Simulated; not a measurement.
**HgPd: energy and pressure over a range of volumes**

One table from this session's results is given with a row withheld; the runs are named, their logs left out.

Program: an electronic-structure code. Level of theory: DFT PBE, scalar-relativistic. These are calculated values, not measurements.

**The starting structure**

Symmetry: P4/mmm, No. 123, tetragonal system. Conventional cell: a = 3.030 Å, b = 3.030 Å, c = 3.692 Å, α = 90.00°, β = 90.00°, γ = 90.00°. Around Hg (site symmetry 4/mmm) lie 8 Pd at 2.83 Å and 4 Hg at 3.03 Å. Around Pd (site symmetry 4/mmm) lie 8 Hg at 2.83 Å and 4 Pd at 3.03 Å.

Coordinates:

```
Hg Pd
1.0
     3.02995    0.00000    0.00000
     0.00000    3.02995    0.00000
     0.00000    0.00000    3.69200
Hg Pd
1 1
Direct
  0.00000 0.00000 0.00000
  0.50000 0.50000 0.50000
```

The cell comes from a crystallographic database entry that wasn't checked; take it as a given geometry, which may be far from equilibrium.

Atoms are numbered in the order of the input: Hg1, Pd2.

Set-up of the first run:

File input.yaml:

```yaml
crystal:
  lattice:
    - [2.9890022327, 0.0, 0.0]
    - [0.0, 2.9890022327, 0.0]
    - [0.0, 0.0, 3.6421019914]
  atoms:
    - { symbol: Hg, position: [0.0, 0.0, 0.0] }
    - { symbol: Pd, position: [0.5, 0.5, 0.5] }
kpoints:
  mp_grid: { grid: [11, 11, 9] }
scf:
  occupations: { method: fermi_dirac, width: 0.05 }
hamiltonian:
  xc: pbe
  pseudopotentials: { kind: all_electron, lapw: { basis_error: 0.0005 } }
output:
  forces: true
  stress: true
  eigenvalues: true
```

Launch:

```console
dft run input.yaml --threads 1 --pin off --max-ram 2048MiB --backend cpu --events-out ev --progress --plain --runs-dir out
```

Among the steps run: Volume × 0.96, LAPW; Volume × 0.96, PAW; Volume × 0.96, crystal datasets; Volume × 0.98, LAPW; Volume × 0.98, PAW; Volume × 1.02, LAPW; Volume × 1.02, PAW; Volume × 1.04, LAPW; Volume × 1.04, PAW; Volume × 1.04, crystal datasets.

One table of the session follows, with a row left open; its other results are not shown here.

It belongs to the step «The equation of state». 

| method | volume (Å³/atom) | pressure (GPa) |
| --- | --- | --- |
| LAPW | 16.270 | 15.59 |
| LAPW | 16.608 | 11.68 |
| LAPW | 16.947 | 8.23 |
| LAPW | 17.286 | 5.20 |
| LAPW | 17.625 | 2.53 |
| PAW | 16.270 | 15.65 |
| PAW | 16.608 | 11.74 |
| PAW | 16.947 | 8.29 |
| PAW | 17.286 | 5.26 |
| PAW | 17.625 | ? |
| crystal datasets | 16.270 | 15.59 |
| crystal datasets | 16.947 | 8.23 |
| crystal datasets | 17.625 | 2.53 |

**Question.** Estimate the row for PAW, 17.625.

The run gave: pressure (GPa): 2.59. In the column «pressure (GPa)» it lies between crystal datasets, 17.625 (2.53) and LAPW, 17.286 (5.20).

Caveats from the session: Warnings in the runs' records: gradients without spin orbit, crystal datasets made.

Timing: 13 timed runs behind this (inputs of 2 atoms) needed 5.3 to 94 s of wall time each (median 16 s), on one thread (processor not recorded). The program was a development build.
